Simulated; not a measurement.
## Ti2O under changes of volume

One of the cells (11.596 Å³/atom); the others are scaled copies at fixed shape and fractional positions:

```
CELL_PARAMETERS angstrom
2.91940 0.00000 0.00000
-1.45970 2.52827 0.00000
0.00000 0.00000 4.71300
ATOMIC_POSITIONS crystal
Ti 0.33333 0.66667 0.72126
Ti 0.66667 0.33333 0.27874
O 0.00000 0.00000 0.00000
```

* Program: an electronic-structure code
* Functional: LDA
* Potentials or basis: built-in PAW
* Cutoff: 420 eV (not typed: the program's choice for these potentials)
* k mesh: 10 × 10 × 6
* Occupations: fermi-dirac, width 0.05 eV
* Spin: no spin polarisation

| volume (Å³/atom) | energy over the lowest point (meV/atom) | pressure (GPa) | largest force (eV/Å) |
| --- | --- | --- | --- |
| 10.900 | 22.24 | 12.8 | 1.485 |
| 11.132 | ? | ? | ? |
| 11.364 | 0.51 | 2.6 | 1.464 |
| 11.596 | 0.00 | -1.8 | 1.447 |
| 11.828 | 5.50 | -5.7 | 1.428 |
| 12.059 | 16.37 | -9.2 | 1.406 |
| 12.291 | 32.11 | -12.4 | 1.383 |

Q: What does the run at 11.132 Å³/atom give?

A: Energy over the lowest point 7.70 meV/atom; pressure 7.4 GPa; largest force 1.477 eV/Å.

Worked out: A Birch-Murnaghan fit of order 3 (a polynomial in V^(-2/3)) to the other rows has its minimum at 11.50 Å³/atom with B0 = V·E''(V) = 215 GPa and B' = 4.2 at fixed shape and positions, which overstates the stiffness. It gives 7.67 meV/atom at 11.132 Å³/atom, against the run's 7.70, and -dE/dV = 7.4 GPa, against 7.4.

Energies are extrapolated to zero smearing.

Caveats: the PAW data sets come from PBE, with cores solved anew for the run's functional, which leaves a small shift of forces and pressure; forces of over 1 eV/Å show positions far from the minimum, so gaps and moduli don't describe the material at rest.

Timing: 7 timed runs behind this (LDA single point; inputs of 3 atoms) took 2.2 to 3.4 s of wall time each (median 2.6 s), on one thread of Intel Xeon at 2.3 GHz. Launch command: `dft run input.yaml --threads 1 --pin off --max-ram 3584MiB --backend cpu --events-out ev --progress --plain --runs-dir out`. The hosts were shared, and the program was a development build.
